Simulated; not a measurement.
Theory: DFT PBEsol, scalar-relativistic, plane waves, PAW. All cells share a 420 eV cutoff and Γ-centred k meshes spaced at most 0.3 Å⁻¹ (0.19 for metals, 2π included).

Temperature and zero-point effects are left out. The comparison covers the computed candidates alone. The k mesh leaves about 4 meV/atom of noise in metals. No run is spin-polarised.

16 distinct structures were compared, and only named types are asked about.

**Question.** Which is lower for Cu, the samarium (9R) or the bcc structure, and by how much?

**Answer.** The samarium (9R) structure, by 34 meV/atom. It takes 11.3 Å³/atom against 11.4.

**Question.** Which is lower for Cu, the bcc or the fcc structure, and by how much?

**Answer.** The fcc structure, by 40 meV/atom. It takes 11.3 Å³/atom against 11.4.

**Question.** Which is lower for Cu, the hcp or the simple hexagonal structure, and by how much?

**Answer.** The hcp structure, by 290 meV/atom. It takes 11.3 Å³/atom against 12.3.

Cost: 30 of the runs behind this (PBEsol cell relaxation) took 2.3 s to 7.8 min of wall time each (median 38 s), on 1 to 4 threads of various AMD EPYC, Arm Neoverse and Intel Xeon processors (where recorded). Some hosts were shared with other jobs. The program was a development build.
